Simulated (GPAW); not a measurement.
## SiC: energy against volume and a worked fit

It takes space group F-43m (No. 216, cubic). Conventional cell: a = 4.358 Å, b = 4.358 Å, c = 4.358 Å, α = 90.00°, β = 90.00°, γ = 90.00°. Si (site symmetry -43m) has 4 C at 1.89 Å as nearest neighbours. Around C (site symmetry -43m) lie 4 Si at 1.89 Å.

The cell was scaled at fixed shape and fractions and run with GPAW, the program's PAW data sets (release 1.2.1) made for this functional, cutoff 800 eV; RPBE+D3(zero damping), k mesh 10 × 10 × 10 on the cell of 2 atoms, fermi-dirac occupations of 0.05 eV, no spin polarisation, no spin-orbit coupling. Energies are those that the program minimises, any entropy of the smearing included.

```csv
V (Å³/atom),energy over the lowest row (meV/atom)
9.7252,46.65
9.9321,24.81
10.1391,10.21
10.3460,?
10.5529,0.00
10.7598,3.26
10.9667,11.35
```

Task: Fit the third-order Birch-Murnaghan form, give V0, B0 and B′, and predict the energy left open.

Result: With y = (V0/V)^(2/3), E = E0 + (9 V0 B0/16) [(y - 1)³ B′ + (y - 1)² (6 - 4y)]. Least squares through the rows shown give V0 = 10.5284 Å³/atom, E0 = -0.03 meV, B0 = 213.9 GPa (1 eV/Å³ = 160.218 GPa) and B′ = 4.01, with a largest miss of 0.02 meV. At V = 10.3460 the form with these constants gives 2.14 meV; the run gave 2.14 meV an atom. Measured volume: 10.36 Å³/atom at 298 K (pmc:9505936, doi:10.3390/ma15186229), so the fit lies +1.6 % from it. Measured modulus: 228 GPa at 300 K (arxiv:1808.08201), so the fit lies -6.2 % from it. The runs are for a static lattice.

The fitted curve describes a stiff solid whose energy rises more steeply on compression than on expansion. This is expected of a network of short, polar sp³ bonds: squeezing them quickly raises the kinetic and overlap repulsion, while stretching them gradually weakens the bonding. The positive B′ expresses the same asymmetry.

The overestimated volume and the underestimated modulus are probably one error rather than two. With B′ = 4.01, compressing the calculated crystal to the measured volume would stiffen it by about the amount missing from B0. The likely origin is RPBE's strong gradient enhancement, which tends to lengthen covalent bonds, with the dispersion term offsetting this only in part. Zero-point motion and thermal expansion would normally enlarge the cell further, so they don't explain the excess volume.

The agreement at the omitted point shows that the curve is smooth and well interpolated, not that the functional is accurate. Energies for this one structure say nothing about the order of the SiC polytypes, which differ in how their tetrahedral layers are stacked.

Cost: the RPBE+D3 equation of state behind this (2 atoms in its input) took 58 s (wall time) on one thread of Intel Xeon Platinum 8488C (Sapphire Rapids). The host was shared, so the time is rough.
